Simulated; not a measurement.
Te2Au: 15 steps of 2.0 fs from 300 K

Theory: DFT, PBE, all-electron LAPW, scalar-relativistic.

Command: `dft run input.yaml --threads 2 --pin off --max-ram 6144MiB --backend cpu --events-out ev --progress --plain --runs-dir out` The run took 7.8 min on 2 threads of Arm Neoverse V2, with other jobs on the host, peak memory 0.62 GiB.

```yaml
crystal:
  lattice:
    - [3.59735, -2.2073, 0.0]
    - [3.59735, 2.2073, 0.0]
    - [-0.0033627501, 0.0, 5.0702988849]
  atoms:
    - { symbol: Te, position: [0.68935, 0.68935, 0.28833] }
    - { symbol: Te, position: [0.31065, 0.31065, 0.71167] }
    - { symbol: Au, position: [0.0, 0.0, 0.0] }
kpoints:
  mp_grid: { grid: [5, 5, 4] }
scf:
  occupations: { method: fermi_dirac, width: 0.08 }
hamiltonian:
  xc: pbe
  pseudopotentials: { kind: all_electron, lapw: { basis_error: 0.001 } }
output:
  forces: true
  stress: true
md:
  timestep: 2.0
  n_steps: 15
  ensemble: nve
  temperature: 300
  initial_velocities: maxwell_boltzmann
  seed: 173925
```

No spin–orbit coupling, which matters for the heavy atoms here.

The cell comes from COD entry 2107191, which wasn't checked; take it as a given geometry.

Each frame lists Cartesian positions (Å) and forces (eV/Å). Free energies count from the first step, -886993.7990 eV.

Step 0 (t = 0.0 fs): E = 0.0 meV, T = 300 K, conserved energy 0.0 meV

```
Te    4.9587    0.0000    1.4619    -0.168   0.000   0.241
Te    2.2326    0.0000    3.6084     0.168   0.000  -0.241
Au    0.0000    0.0000    0.0000     0.000   0.000   0.000
```

Step 1 (t = 2.0 fs): E = +0.2 meV, T = 299 K, conserved energy 0.0 meV

```
Te    4.9599   -0.0015    1.4610    -0.186  -0.008   0.254
Te    2.2346    0.0049    3.6084     0.150  -0.005  -0.235
Au   -0.0020   -0.0022    0.0006     0.036   0.013  -0.020
```

Step 2 (t = 4.0 fs): E = +0.6 meV, T = 298 K, conserved energy 0.0 meV

```
Te    4.9611   -0.0030    1.4601    -0.204  -0.016   0.267
Te    2.2366    0.0098    3.6084     0.132  -0.010  -0.228
Au   -0.0041   -0.0044    0.0012     0.072   0.026  -0.039
```

Step 3 (t = 6.0 fs): E = +1.0 meV, T = 296 K, conserved energy 0.0 meV

```
Te    4.9622   -0.0045    1.4594    -0.222  -0.024   0.279
Te    2.2386    0.0147    3.6083     0.114  -0.016  -0.221
Au   -0.0061   -0.0066    0.0017     0.109   0.039  -0.058
```

Step 4 (t = 8.0 fs): E = +1.7 meV, T = 294 K, conserved energy 0.0 meV

```
Te    4.9632   -0.0060    1.4587    -0.240  -0.031   0.291
Te    2.2406    0.0196    3.6081     0.095  -0.021  -0.214
Au   -0.0081   -0.0088    0.0023     0.144   0.053  -0.077
```

Step 5 (t = 10.0 fs): E = +2.4 meV, T = 291 K, conserved energy 0.0 meV

```
Te    4.9641   -0.0076    1.4581    -0.257  -0.039   0.302
Te    2.2427    0.0245    3.6078     0.077  -0.028  -0.207
Au   -0.0101   -0.0110    0.0028     0.180   0.067  -0.096
```

Step 6 (t = 12.0 fs): E = +3.3 meV, T = 287 K, conserved energy 0.0 meV

```
Te    4.9650   -0.0091    1.4576    -0.274  -0.047   0.313
Te    2.2448    0.0294    3.6075     0.059  -0.034  -0.200
Au   -0.0120   -0.0132    0.0034     0.215   0.080  -0.113
```

Step 7 (t = 14.0 fs): E = +4.2 meV, T = 284 K, conserved energy 0.0 meV

```
Te    4.9658   -0.0106    1.4572    -0.290  -0.054   0.323
Te    2.2470    0.0343    3.6072     0.041  -0.040  -0.193
Au   -0.0139   -0.0153    0.0039     0.249   0.094  -0.130
```

Step 8 (t = 16.0 fs): E = +5.3 meV, T = 280 K, conserved energy 0.0 meV

```
Te    4.9665   -0.0122    1.4569    -0.306  -0.061   0.332
Te    2.2491    0.0391    3.6067     0.024  -0.047  -0.186
Au   -0.0157   -0.0174    0.0043     0.282   0.108  -0.146
```

Step 9 (t = 18.0 fs): E = +6.4 meV, T = 275 K, conserved energy 0.0 meV

```
Te    4.9671   -0.0138    1.4566    -0.321  -0.068   0.340
Te    2.2513    0.0440    3.6063     0.007  -0.055  -0.179
Au   -0.0175   -0.0196    0.0048     0.314   0.122  -0.161
```

Step 10 (t = 20.0 fs): E = +7.6 meV, T = 271 K, conserved energy 0.0 meV

```
Te    4.9676   -0.0154    1.4565    -0.335  -0.074   0.348
Te    2.2534    0.0488    3.6057    -0.010  -0.062  -0.172
Au   -0.0192   -0.0216    0.0052     0.345   0.136  -0.175
```

Step 11 (t = 22.0 fs): E = +8.8 meV, T = 266 K, conserved energy 0.0 meV

```
Te    4.9680   -0.0170    1.4565    -0.348  -0.081   0.354
Te    2.2556    0.0536    3.6051    -0.026  -0.070  -0.166
Au   -0.0209   -0.0237    0.0056     0.374   0.151  -0.188
```

Step 12 (t = 24.0 fs): E = +10.1 meV, T = 261 K, conserved energy 0.0 meV

```
Te    4.9683   -0.0187    1.4566    -0.361  -0.087   0.359
Te    2.2577    0.0584    3.6045    -0.042  -0.078  -0.159
Au   -0.0225   -0.0257    0.0059     0.402   0.165  -0.200
```

Step 13 (t = 26.0 fs): E = +11.4 meV, T = 256 K, conserved energy 0.0 meV

```
Te    4.9685   -0.0204    1.4568    -0.372  -0.093   0.363
Te    2.2598    0.0632    3.6038    -0.057  -0.086  -0.153
Au   -0.0240   -0.0277    0.0063     0.429   0.179  -0.211
```

Step 14 (t = 28.0 fs): E = +12.6 meV, T = 251 K, conserved energy 0.0 meV

```
Te    4.9686   -0.0221    1.4571    -0.382  -0.098   0.366
Te    2.2619    0.0679    3.6031    -0.071  -0.094  -0.147
Au   -0.0254   -0.0297    0.0065     0.453   0.193  -0.220
```

Step 15 (t = 30.0 fs): E = +13.8 meV, T = 246 K, conserved energy 0.0 meV

```
Te    4.9686   -0.0238    1.4576    -0.391  -0.104   0.368
Te    2.2640    0.0726    3.6023    -0.085  -0.103  -0.141
Au   -0.0267   -0.0316    0.0067     0.476   0.207  -0.228
```

(1) What is the mean temperature over the last 8 frames?

## Answers

(1) 263 K; so short a run of so small a cell isn't equilibrated.
